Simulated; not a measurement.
## Sc: what changed settings do

The reference input for the program (plane-wave DFT with PAW):

```yaml
crystal:
  lattice:
    - [0.0, 2.3268462047, 2.3268462047]
    - [2.3268462047, 0.0, 2.3268462047]
    - [2.3268462047, 2.3268462047, 0.0]
  atoms:
    - { symbol: Sc, position: [0.0, 0.0, 0.0] }
basis:
  ecutwfc: 420
kpoints:
  mp_grid: { grid: [8, 8, 8] }
hamiltonian:
  xc: pbe
scf:
  occupations: { method: gaussian, width: 0.1 }
output:
  forces: true
  stress: true
  eigenvalues: true
```

Command:

```bash
dft run input.yaml --threads 1 --pin off --max-ram 1331MiB --backend cpu --events-out ev --progress --plain --runs-dir out
```

The run converges in 6 SCF iterations on 29 irreducible k-points: pressure -1.04 GPa, no gap.

Settings here are deliberately varied, not converged. Each trial's input is given as a difference from the reference's; energies are extrapolated to zero smearing where there is one, and pressure is positive in compression. Charged cells sit in a uniform background, and their pressures hang on that convention.

Trial 1 (volume scaled):

```diff
 crystal:
   lattice:
-    - [0.0, 2.3268462047, 2.3268462047]
-    - [2.3268462047, 0.0, 2.3268462047]
-    - [2.3268462047, 2.3268462047, 0.0]
+    - [0.0, 2.4092137808, 2.4092137808]
+    - [2.4092137808, 0.0, 2.4092137808]
+    - [2.4092137808, 2.4092137808, 0.0]
 basis:
-  ecutwfc: 420
+  ecutwfc: 500
 kpoints:
-  mp_grid: { grid: [8, 8, 8] }
+  mp_grid: { grid: [3, 7, 2] }
+  band_path: { path: [VBM, CBM], npoints: 5 }
 hamiltonian:
-  xc: pbe
+  xc: r2scan
 scf:
-  occupations: { method: gaussian, width: 0.1 }
+  occupations: { method: tetrahedron, width: 0.05 }
+  mixing: { algorithm: broyden, globalisation: backtrack }
+  initial_density: { chi_scale: 0, normalization: atom }
+  max_iter: 55
```

The run converges in 7 SCF iterations on 22 irreducible k-points: pressure -6.29 GPa, no gap. It warns that the printed bands weren't solved further after the SCF; that the smearing width isn't read; that the mesh lowers the symmetry; that forces and stress under tetrahedra may miss the energy's slope.

Trial 2 (left-handed cell):

```diff
 crystal:
   lattice:
-    - [0.0, 2.3268462047, 2.3268462047]
-    - [2.3268462047, 0.0, 2.3268462047]
-    - [2.3268462047, 2.3268462047, 0.0]
+    - [2.3268462047, 0.0, 2.3268462047]
+    - [0.0, 2.3268462047, 2.3268462047]
+    - [2.3268462047, 2.3268462047, 0.0]
 basis:
+  ecutrho_ratio: 12
 scf:
-  occupations: { method: gaussian, width: 0.1 }
+  occupations: { method: fermi_dirac, width: 0.012 }
+  n_extra_bands: 8
+  mixing: { algorithm: broyden }
+  max_iter: 55
 output:
-  forces: true
+  forces: false
```

The run converges in 5 SCF iterations on 29 irreducible k-points: energy 1.06 meV per atom above the reference, pressure -1.01 GPa, no gap.

Trial 3:

```diff
 crystal:
   atoms:
-    - { symbol: Sc, position: [0.0, 0.0, 0.0] }
+    - { symbol: Sc, position: [0.0, 0.0, 0.0], spin: 2.0 }
 basis:
-  ecutwfc: 420
+  ecutwfc: "46 Ry"
+  ecutrho_ratio: 12
 scf:
+  lower_state_search: "off"
 output:
+  populations: true
+magnetization:
+  spin_polarized: true
```

The run converges in 20 SCF iterations on 29 irreducible k-points: energy 0.85 meV per atom below the reference, pressure -1.04 GPa, no gap, cell moment 0.00 μB. It warns that the starting moments were lost.

Trial 4:

```diff
 crystal:
+  symmetry: { detect: true }
 basis:
-  ecutwfc: 420
+  ecutwfc: "29 Ry"
+  ecutrho_ratio: 4
 kpoints:
-  mp_grid: { grid: [8, 8, 8] }
+  mp_grid: { grid: [1, 3, 6] }
 hamiltonian:
+  dispersion: d3bj
+  pseudopotentials: { kind: nc }
 scf:
-  occupations: { method: gaussian, width: 0.1 }
+  occupations: { method: fermi_dirac, width: 0.18 }
+  n_extra_bands: 3
+  mixing: { beta: 0.056, preconditioner: kerker }
+  initial_density: { chi_scale: 0, normalization: atom }
+  convergence: { dr2_threshold: "1e-3 eV" }
+  max_iter: 80
```

The run converges in 5 SCF iterations on 10 irreducible k-points: pressure -0.19 GPa (unreliable at so low a cutoff), no gap. It warns that the cutoff lies under the recommended one, 1061 eV for these potentials; that the SCF threshold is loose for the forces; that the SCF threshold is loose for the stress; that the mesh lowers the symmetry.

Trial 5:

```diff
 crystal:
   atoms:
-    - { symbol: Sc, position: [0.0, 0.0, 0.0] }
+    - { symbol: Sc, position: [0.0, 0.0, 0.0], spin: 1.0 }
 hamiltonian:
+  dispersion: rvv10
 scf:
+  lower_state_search: "off"
+  max_iter: 94
 output:
+  populations: true
+magnetization:
+  spin_polarized: true
```

The program refuses the input:

```text
Error: inconsistent input (hamiltonian.dispersion, hamiltonian.xc): `dispersion: rvv10` has no transferable b for PBE exchange — Sabatini et al. (2013) fitted b=6.3 to rPW86, and the PBE refits of Peng & Perdew (2017) are task-dependent (b=6.6 S22 / b=10.0 layered). Use `xc: {exchange: rpw86 …
```

Next try, with these keys changed back:

```diff
 hamiltonian:
-  dispersion: rvv10
```

The run converges in 19 SCF iterations on 29 irreducible k-points: the reference's energy to 0.01 meV per atom, pressure -1.04 GPa, no gap, cell moment 0.00 μB. It warns that the starting moments were lost.

Trial 6:

```diff
 basis:
-  ecutwfc: 420
+  ecutwfc: 350
 hamiltonian:
-  xc: pbe
+  xc: pw92
+  dispersion: none
 scf:
+  algorithm: density_mixing
+  max_iter: 20
```

The run converges in 6 SCF iterations on 29 irreducible k-points: pressure -5.80 GPa, no gap. It warns that the cutoff lies under the recommended one, 420 eV for these potentials.

Trial 7 (volume scaled):

```diff
 crystal:
   lattice:
-    - [0.0, 2.3268462047, 2.3268462047]
-    - [2.3268462047, 0.0, 2.3268462047]
-    - [2.3268462047, 2.3268462047, 0.0]
+    - [0.0, 2.3033411006, 2.3033411006]
+    - [2.3033411006, 0.0, 2.3033411006]
+    - [2.3033411006, 2.3033411006, 0.0]
+total_charge: -0.5
 kpoints:
-  mp_grid: { grid: [8, 8, 8] }
+  mp_grid: { grid: [2, 2, 2], shift: [0.5, 0.5, 0] }
 hamiltonian:
-  xc: pbe
+  xc: blyp
+  hubbard: { sites: [{ species: Sc, l: d, u: 3.8, j: 0.84 }] }
 scf:
-  occupations: { method: gaussian, width: 0.1 }
+  occupations: { method: fermi_dirac, width: 0.11 }
+  mixing: { preconditioner: none }
+  initial_density: { chi_scale: 0, normalization: atom }
+  max_iter: 60
```

The run converges in 7 SCF iterations on 3 irreducible k-points: pressure -3.84 GPa (with the neutralising background of the charged cell), no gap. It warns that the count of filled bands differs between k-points; that the mesh lowers the symmetry. Under a U the state reached may not be the lowest.

Trial 8:

```diff
 crystal:
   atoms:
-    - { symbol: Sc, position: [0.0, 0.0, 0.0] }
+    - { symbol: Sc, position: [0.0, 0.0, 0.0], spin: 4.0 }
 basis:
-  ecutwfc: 420
+  ecutwfc: "24 Ha"
 scf:
+  lower_state_search: "off"
+  max_iter: 75
 output:
+  populations: true
+magnetization:
+  spin_polarized: false
```

The program refuses the input:

```text
Error: inconsistent input (magnetization.spin_polarized): false but per-atom `spin:`, `per_species`, `initial_magnetization`, `magnetic_field`, or `spin_locking` is set
```

Next try, with these keys changed back:

```diff
 crystal:
   atoms:
-    - { symbol: Sc, position: [0.0, 0.0, 0.0], spin: 4.0 }
+    - { symbol: Sc, position: [0.0, 0.0, 0.0] }
 scf:
-  lower_state_search: "off"
 output:
-  populations: true
-magnetization:
-  spin_polarized: false
```

The run converges in 6 SCF iterations on 29 irreducible k-points: energy 0.88 meV per atom below the reference, pressure -1.04 GPa, no gap.

Timing: 9 of the runs behind this took 0.3 to 37 s of wall time each (median 0.77 s), on one thread (processor not recorded). Among them: PBE+D3(BJ) single point, 0.3 s; BLYP+U single point, 0.69 s; PBE single point (5 runs), 0.67 to 6.6 s each; r2SCAN single point, 37 s. This isn't a like-for-like benchmark. The program was a development build.
